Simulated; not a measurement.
## A series in volume scale on PbS

Free energy against uniform scaling of the volume at fixed shape and fractions; periodic cell, basis, potentials, k mesh and filling as listed. The results are calculated, by an electronic-structure code.

The cell before it is scaled or strained (space group P-6m2, No. 187):
```
CELL_PARAMETERS angstrom
4.08970 0.00000 0.00000
-2.04480 3.54180 0.00000
0.00000 0.00000 3.78820
ATOMIC_POSITIONS crystal
Pb 0.00000 0.00000 0.00000
S 0.66667 0.33333 0.50000
```

Settings of every row: functional PBEsol; dispersion none; potentials all-electron LAPW; k mesh 5x5x5; k shift 0x0x0; occupations fixed; smearing width 0 eV; spin none.

Limits: no spin-orbit coupling, which can matter with elements this heavy; the cell comes from a prototype or a list of computed structures and needn't be the stable phase.

| row | volume scale | V (Å³/atom) | energy above lowest point (meV/atom) |
| --- | --- | --- | --- |
| 1 | 0.94 | 25.79 | 0 |
| 2 | 0.97 | 26.613 | 1.7 |
| 3 | 1 | 27.436 | ? |
| 4 | 1.03 | 28.259 | 29.3 |
| 5 | 1.06 | 29.082 | 52.8 |

Question: what energy above lowest point should row 3 give?

Worked fit of energy above lowest point. Take u = (V_r/V)^(2/3) − 1 with V_r = 27.436 Å³ an atom, which is twice the finite (Eulerian) strain; such expansions in the strain, on which the Birch-Murnaghan equation of state is built, carry the rest volume and the bulk modulus. The shown rows have u = 0.04211, 0.02051, -0.01951, -0.0381. Least squares give energy above lowest point = 11.9 − 698.2 × u + 9864 × u² meV/atom; a straight line predicts inner rows, each left out in turn, worse (root mean square 9.2 against 0.068 meV/atom). All shown rows lie on it to the printed digit. Its lowest point lies at u = 0.0354, or V = 26.04 Å³ an atom, and the curvature there gives the bulk modulus at fixed shape and fractions, B = (4/9)(1 + u)² E″(u)/V = 57.8 GPa. Letting shape and atoms relax would as a rule lower it, by much in layered, chain or molecular crystals. The withheld row has u = 0, so the fit gives 11.9 − 698.2 × (0) + 9864 × (0)² = 11.9 meV/atom.

The calculation gave 12 meV/atom. The fit lies 0.1 meV/atom (0.19 % of the column's range) below it, one unit of the last digit.

Timing: 5 timed runs behind this (inputs of 2 atoms) needed 8.5 to 8.9 s of wall time each (median 8.7 s), on one thread of Arm Neoverse V2. The hosts were shared, so the times are rough. The program was a development build.
